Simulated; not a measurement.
A calculation with the unnamed code. Plane-wave DFT: an element X is put into a periodic supercell of the crystal below and the atoms relax. X is one of the candidates, and is told by the neutral defect's formation energy over the elements (uncorrected), its moments where the run had spin, and its relaxed neighbours, eight at most.

```
cell
1.0
     2.2336    1.2896   10.9950
    -2.2336    1.2896   10.9950
     0.0000   -2.5792   10.9950
I La Te
2 2 1
Direct
  0.2808 0.2808 0.2808
  0.7192 0.7192 0.7192
  0.1133 0.1133 0.1133
  0.8867 0.8867 0.8867
  0.5000 0.5000 0.5000
```

| quantity | value |
| --- | --- |
| host atoms in supercell | 25 |
| functional | PBEsol |
| wave cutoff | 420 eV |
| k mesh | 3, 2, 3 |
| k shift | 0, 0.5, 0 mesh steps |
| gaussian smearing | 0.05 eV |
| start displacement | 0 angstrom |
| electrons started on | no chosen atoms |
| candidate elements | Li, C, N, Cl, Se, Hf |
| found formation energy | -0.985 eV |
| found largest move from host sites | 0.487 angstrom |

```tsv
supercell vector	supercell times a (host cell vectors)	supercell times b (host cell vectors)	supercell times c (host cell vectors)
A	1	1	-2
B	0	0	-1
C	-2	3	-1
```

```json
{"change element": "X", "change kind": "on I", "change place a (host cell vectors)": "-0.7192", "change place b (host cell vectors)": "2.2808", "change place c (host cell vectors)": "-1.7192"}
```

```csv
found neighbour element,found neighbour distance (angstrom)
La,2.927
La,2.927
La,2.948
```

Q: Which element is X?

A: Cl.

Caveats: the atoms kept the symmetry of the start, so a distorted state could lie lower; the supercell is small.

Wall time of the runs: PBEsol single point (25 atoms), 16 s; PBEsol cell relaxation (5 atoms), 52 s; PBEsol relaxation (25 atoms), 3 min. They ran on 8 threads of Arm Neoverse V2. Launch command: `dft run input.yaml --threads 8 --pin off --max-ram 14336MiB --backend cpu --events-out ev --progress --plain --runs-dir out`. The times give a sense of scale, and aren't a controlled comparison. The machines were shared with other jobs. The program was a development build.
